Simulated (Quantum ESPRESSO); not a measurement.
# Sr3SnO under changes of volume

One of the cells (26.844 Å³/atom); the others are scaled copies at fixed shape and fractional positions:

```xyz
5
Lattice="5.1200 0.0000 0.0000 0.0000 5.1200 0.0000 0.0000 0.0000 5.1200" Properties=species:S:1:pos:R:3 pbc="T T T"
Sn    0.0000    0.0000    0.0000
Sr    2.5600    2.5600    0.0000
Sr    2.5600    0.0000    2.5600
Sr    0.0000    2.5600    2.5600
O     2.5600    2.5600    2.5600
```

| Quantity | Value |
| --- | --- |
| Program | Quantum ESPRESSO 7.5 |
| Functional | PBE |
| Potentials or basis | SSSP 1.3 efficiency PBE |
| Cutoff | 816 eV |
| Density cutoff | 6531 eV |
| k mesh | 5 × 5 × 5 |
| Occupations | fermi-dirac, width 0.05 eV |
| Spin | no spin polarisation |

```tsv
volume (Å³/atom)	energy over the lowest point (meV/atom)	pressure (GPa)
25.233	34.86	4.9
25.770	20.37	3.6
26.307	10.03	2.5
26.844	3.43	1.4
27.380	?	?
27.917	0.00	-0.4
28.454	2.56	-1.2
```

Problem. What does the run at 27.380 Å³/atom give?

Solution. Energy over the lowest point 0.20 meV/atom; pressure 0.4 GPa.

Worked out: A Birch-Murnaghan fit of order 3 (a polynomial in V^(-2/3)) to the other rows has its minimum at 27.68 Å³/atom with B0 = V·E''(V) = 44 GPa and B' = 4.3. It gives 0.20 meV/atom at 27.380 Å³/atom, against the run's 0.20, and -dE/dV = 0.5 GPa, against 0.4.

Energies are extrapolated to zero smearing.

Run times: 7 timed runs behind this (PBE single point; inputs of 5 atoms) took 73 s to 1.9 min of wall time each (median 88 s), on one thread of Arm Neoverse V1. Launch command: `OMP_NUM_THREADS=1 pw.x -in pw.in > pw.out`. The hosts were shared with other jobs, which can slow a run.
